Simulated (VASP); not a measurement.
Here is a VASP 6.6.1 calculation.

INCAR

```
PREC = Accurate
ENCUT = 520
EDIFF = 1E-6
ISMEAR = 0
SIGMA = 0.05
LREAL = False
LASPH = True
NELM = 100
ALGO = Normal
ISIF = 2
LWAVE = False
LCHARG = False
GGA = PE
NBANDS = 24
```

KPOINTS

```
regular mesh
0
Gamma
  11 11 11
```

The input POSCAR:

```
Zr2Au
1.0
   -1.6360000000      1.6360000000      5.7500000000
    1.6360000000     -1.6360000000      5.7500000000
    1.6360000000      1.6360000000     -5.7500000000
Au Zr
1 2
Cartesian
    0.0000000000      0.0000000000      0.0000000000
    0.0000000000      0.0000000000      7.5900000000
    0.0000000000      0.0000000000      3.9100000000
```

Potentials or basis: VASP PAW PBE potentials, release 64 (Au, Zr_sv).

Launch:

```sh
$ cat potpaw_PBE.64/Au/POTCAR potpaw_PBE.64/Zr_sv/POTCAR > POTCAR
$ mpirun -np 1 vasp_std > vasp.out
```

Q: What does it give for the pressure?

A: 4.9 GPa.

Q: Predict the largest force.

A: 0.090 eV/Å.

Q: Estimate the band gap on the k mesh.

A: None (metal or under the smearing width).

Forces in eV/Å, atoms in the order of the input:
```
Au   0.000  0.000  0.000
Zr   0.000  0.000  0.090
Zr   0.000  0.000 -0.090
```

Spin-orbit coupling is left out, which matters for the levels of Au.

Run time: the PBE single point behind this (3 atoms in its input) took 6.6 min (wall time) on one MPI rank of AMD EPYC 7R13 (Zen 3). The host was shared with other jobs.
